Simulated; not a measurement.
## CeP2

The computed numbers are results of PBE, scalar-relativistic (no spin polarisation) in a plane-wave PAW code at 420 eV, Γ-centred 6×4×4 mesh, 0.05 eV Gaussian smearing. The datasets are the program's generated set soft_2.

```xyz
12
Lattice="4.0344 0.0000 -0.0347 0.0000 6.3677 0.0000 -2.8364 0.0000 9.6122" Properties=species:S:1:pos:R:3 pbc="T T T"
Ce   -2.1292    4.3503    8.2957
Ce    3.3272    2.0175    1.2819
Ce    1.9090    1.1664    6.0880
Ce   -0.7110    5.2013    3.4896
P     1.2368    0.9272    3.1099
P    -0.0388    5.4405    6.4677
P     1.2485    4.0282    5.2806
P    -1.4687    0.8443    9.1031
P    -0.1814    2.2567    7.9160
P     2.6667    5.5234    0.4745
P    -0.0505    2.3395    4.2969
P     1.3794    4.1111    1.6615
```

The chain of runs began from a structure of the Materials Project database, expanded in volume; all values here are this work's own. Such entries can be computed or ordered models and not known phases.

The cell is relaxed to zero pressure at this level.

The cell has space group P2_1/c (read at 0.01 Å). In it the stress is -0.01, -0.01, -0.01, 0.00, 0.00, 0.00 GPa and the largest force component 0.002 eV/Å. Each change below starts from this cell, without further relaxation. Stress is in GPa, positive in compression, in the order xx, yy, zz, yz, xz, xy; energies are counted from the cell above and are free energies with the smearing's entropy, which match forces and stress in a metal.

Task: What happens when atom 2 (Ce) is moved by 0.20 Å along x?

Result: The energy changes by 150.7 meV per cell, and the force on it along the shift is -1.512 eV/Å (−F/u = 7.56 eV/Å²). Stress: 0.22, 0.11, 0.23, -0.27, 0.11, -0.19.
| atom | Fx (eV/Å) | Fy | Fz |
| --- | --- | --- | --- |
| Ce1 | 0.028 | 0.038 | -0.011 |
| Ce2 | -1.512 | 0.106 | -0.167 |
| Ce3 | 0.009 | 0.005 | 0.047 |
| Ce4 | 0.017 | -0.037 | -0.007 |
| P5 | 0.482 | -0.160 | 0.243 |
| P6 | 0.008 | -0.003 | -0.006 |
| P7 | 0.010 | 0.005 | 0.013 |
| P8 | 0.390 | 0.000 | -0.042 |
| P9 | 0.059 | -0.028 | 0.009 |
| P10 | 0.060 | 0.008 | -0.007 |
| P11 | 0.031 | 0.000 | -0.010 |
| P12 | 0.418 | 0.066 | -0.063 |
In a harmonic crystal the energy would rise by −½F·u = ½ × 7.56 × 0.20² eV = 151.2 meV, which matches.

Task: What happens when atom 10 (P) is moved by 0.02 Å along y?

Result: The energy changes by 1.2 meV per cell, and the force on it along the shift is -0.120 eV/Å (−F/u = 6.02 eV/Å²). Stress: -0.06, 0.03, -0.04, -0.01, 0.01, -0.03.
| atom | Fx (eV/Å) | Fy | Fz |
| --- | --- | --- | --- |
| Ce1 | 0.009 | 0.024 | 0.020 |
| Ce2 | 0.000 | 0.026 | 0.016 |
| Ce3 | -0.002 | 0.000 | -0.002 |
| Ce4 | 0.002 | 0.002 | -0.003 |
| P5 | -0.001 | 0.005 | 0.004 |
| P6 | 0.000 | 0.000 | -0.001 |
| P7 | -0.003 | 0.001 | 0.001 |
| P8 | -0.024 | 0.013 | 0.001 |
| P9 | 0.011 | 0.014 | -0.005 |
| P10 | -0.017 | -0.120 | -0.004 |
| P11 | 0.002 | -0.004 | 0.001 |
| P12 | 0.023 | 0.039 | -0.026 |
In a harmonic crystal the energy would rise by −½F·u = ½ × 6.02 × 0.02² eV = 1.2 meV, which matches.

Task: What stress follows from an engineering strain of 1 % in yz, atoms carried along?

Result: -0.01, 0.00, -0.01, -0.48, 0.00, -0.02 GPa; the energy changes by 3.7 meV per cell.
```
atom  Fx (eV/Å)      Fy      Fz
 Ce1      0.024  -0.024   0.007
 Ce2     -0.024   0.024  -0.007
 Ce3      0.020   0.023   0.005
 Ce4     -0.020  -0.023  -0.005
  P5      0.011   0.005   0.028
  P6     -0.011  -0.005  -0.028
  P7     -0.025  -0.009   0.016
  P8     -0.023   0.010   0.017
  P9     -0.009   0.007  -0.026
 P10      0.023  -0.010  -0.017
 P11      0.025   0.009  -0.016
 P12      0.009  -0.007   0.026
```
The change of the stress over the strain gives a clamped-atom stiffness of about 48 GPa for this component.
In a harmonic crystal the energy would rise by V(½Cε² − σ₀ε), with σ₀ the stress of the unstrained cell, = 3.7 meV, which matches.

Task: A single strain component, atoms carried along, gave the stress 0.70, 1.46, 0.41, 0.00, -0.02, 0.00. Which component, and about how large?

Result: An engineering strain of -1 % in yy; the energy changes by 11.0 meV per cell.

Task: All atoms and the cell are disturbed at random:
```xyz
12
Lattice="4.0245 0.0259 -0.0095 0.0413 6.2697 0.0379 -2.7692 0.0389 9.6456" Properties=species:S:1:pos:R:3 pbc="T T T"
Ce   -2.0933    4.3171    8.3235
Ce    3.3526    2.0224    1.2731
Ce    2.0077    1.1836    6.1878
Ce   -0.6459    5.1351    3.5064
P     1.2625    0.8950    3.1386
P     0.0292    5.3827    6.5865
P     1.3164    4.0284    5.2986
P    -1.4133    0.8585    9.1731
P    -0.1252    2.2589    7.9838
P     2.6578    5.4512    0.5290
P     0.0050    2.3844    4.3084
P     1.4259    4.0896    1.7354
```
Give the energy change, the stress and the forces.

Result: 173.9 meV per cell; stress 1.57, 2.54, -0.24, -0.77, -0.68, -0.80 GPa.
| atom | Fx (eV/Å) | Fy | Fz |
| --- | --- | --- | --- |
| Ce1 | 0.346 | -0.117 | 0.431 |
| Ce2 | -0.074 | -0.013 | 0.387 |
| Ce3 | -0.453 | 0.144 | -0.525 |
| Ce4 | -0.089 | 0.169 | 0.229 |
| P5 | 0.026 | 0.488 | -0.021 |
| P6 | -0.017 | 0.135 | -0.459 |
| P7 | 0.009 | -0.125 | 0.312 |
| P8 | -0.069 | 0.152 | -0.211 |
| P9 | 0.089 | 0.033 | -0.047 |
| P10 | 0.405 | -0.078 | -0.150 |
| P11 | 0.110 | -0.481 | 0.169 |
| P12 | -0.281 | -0.307 | -0.114 |

No spin–orbit coupling, a notable omission for heavy elements. Spin polarisation wasn't allowed in this run, so with an open shell this may not be the ground state.

The P atoms form four-membered chain fragments, with terminal and inner atoms joined by P–P single bonds. Formal electron counting (Zintl) pairs these with trivalent Ce, which leaves a 4f electron on each metal atom.

The forces follow this bonding. When Ce2 moves along x, P5, P8 and P12 take up most of the reaction and the other Ce atoms almost none, so the restoring force comes mainly from Ce–P contacts. Images of these P atoms flank Ce2 on both sides along the short axis, so one contact stretches as the other shortens. When P10 moves, the strongest response is on its chain neighbour P12, directed along their bond, but Ce1 and Ce2 also respond clearly: the chains are firmly tied to the metal.

The yz shear leaves forces on every atom, so internal relaxation would lower the stiffness below 48 GPa. The values 7.56 and 6.02 eV/Å² belong to different directions and sum over several contacts, so they don't rank Ce–P against P–P bond strength.

Cost: 6 timed runs behind this (PBE single point; inputs of 12 atoms) took 11 to 57 s of wall time each (median 19 s), on 4 threads of Intel Xeon at 2.8 GHz (Skylake/Cascade Lake). Launch command: `dft run input.yaml --threads 4 --pin off --max-ram 8192MiB --backend cpu --events-out ev --progress --plain --runs-dir out`. The hosts were shared, and the program was a development build.
